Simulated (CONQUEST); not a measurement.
**CuPd (Skaergaardite) under changes of volume**

One of the cells (13.339 Å³/atom); the others are scaled copies at fixed shape and fractional positions:

```
CELL_PARAMETERS angstrom
2.98800 0.00000 0.00000
0.00000 2.98800 0.00000
0.00000 0.00000 2.98800
ATOMIC_POSITIONS crystal
Pd 0.50000 0.50000 0.50000
Cu 0.00000 0.00000 0.00000
```

- Program: CONQUEST 1.3
- Functional: PBE
- Potentials or basis: PseudoDojo NC PBE, DZP, grid of 32 × 32 × 32 points
- k mesh: 9 × 9 × 9
- Occupations: fermi-dirac, width 0.05 eV
- Spin: no spin polarisation

```csv
volume (Å³/atom),energy over the lowest point (meV/atom),pressure (GPa)
12.538,66.57,19.0
12.805,?,?
13.072,20.51,9.5
13.339,7.70,5.5
13.605,1.70,2.2
13.872,0.00,-0.3
14.139,3.40,-3.7
```

What does the run at 12.805 Å³/atom give?

Energy over the lowest point 39.62 meV/atom; pressure 13.6 GPa.

Worked out: A Birch-Murnaghan fit of order 3 (a polynomial in V^(-2/3)) to the other rows has its minimum at 13.81 Å³/atom with B0 = V·E''(V) = 146 GPa and B' = 5.8. It gives 39.64 meV/atom at 12.805 Å³/atom, against the run's 39.62, and -dE/dV = 13.8 GPa, against 13.6.

Energies are extrapolated to zero smearing.

Caveats: the basis of atomic orbitals isn't converged, which shifts pressures, moduli and gaps.

Timing: 7 timed runs behind this (PBE equation of state) needed 74 to 80 s of wall time each (median 75 s), on one thread of AMD EPYC 9B45 (Zen 5). Launch command: `OMP_NUM_THREADS=1 Conquest`. The hosts were shared with other jobs, which can slow a run.
